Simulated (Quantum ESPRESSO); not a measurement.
# SrNi2As2 under changes of volume

One of the cells (18.236 Å³/atom); the others are scaled copies at fixed shape and fractional positions:

```
Sr As Ni
1.0
    -2.03663    2.03663    5.49560
     2.03663   -2.03663    5.49560
     2.03663    2.03663   -5.49560
Sr As Ni
1 2 2
Direct
  0.00000 0.00000 0.00000
  0.35473 0.35473 0.00000
  0.64527 0.64527 0.00000
  0.25000 0.75000 0.50000
  0.75000 0.25000 0.50000
```

The cell is a database's computed one.

```yaml
Program: Quantum ESPRESSO 7.5
Functional: PBE
Potentials_or_basis: GBRV 1.5 PBE
Cutoff: 612 eV
Density_cutoff: 4898 eV
k_mesh: 6 × 6 × 6
Occupations: fermi-dirac, width 0.05 eV
Spin: collinear spin, ferromagnetic start
Starting_moments: "[0.0, 0.0, 0.0, 1.0, 1.0] μB"
```

| volume (Å³/atom) | energy over the lowest point (meV/atom) | pressure (GPa) | largest force (eV/Å) |
| --- | --- | --- | --- |
| 17.142 | 50.32 | 10.3 | 1.086 |
| 17.507 | 29.80 | 7.6 | 0.860 |
| 17.871 | 15.06 | 5.2 | 0.653 |
| 18.236 | 5.52 | 3.1 | 0.464 |
| 18.601 | 0.66 | 1.1 | 0.292 |
| 18.965 | 0.00 | -0.6 | 0.135 |
| 19.330 | ? | ? | ? |

**Question.** What does the run at 19.330 Å³/atom give?

**Answer.** Energy over the lowest point 3.11 meV/atom; pressure -2.2 GPa; largest force 0.009 eV/Å.

Worked out: A Birch-Murnaghan fit of order 3 (a polynomial in V^(-2/3)) to the other rows has its minimum at 18.84 Å³/atom with B0 = V·E''(V) = 89 GPa and B' = 4.4 at fixed shape and positions, which overstates the stiffness. It gives 3.15 meV/atom at 19.330 Å³/atom, against the run's 3.11, and -dE/dV = -2.2 GPa, against -2.2.

Energies are extrapolated to zero smearing.

Caveats: some runs use coarse meshes; forces of over 1 eV/Å show positions far from the minimum, so gaps and moduli don't describe the material at rest (some runs).

Run times: 7 timed runs behind this (PBE single point; inputs of 5 atoms) took 4.7 to 6.3 min of wall time each (median 6 min), on 2 MPI ranks of Arm Neoverse V1. Launch command: `OMP_NUM_THREADS=1 mpirun -n 2 pw.x -nk 2 -in pw.in > pw.out`. The hosts were shared with other jobs, which can slow a run.
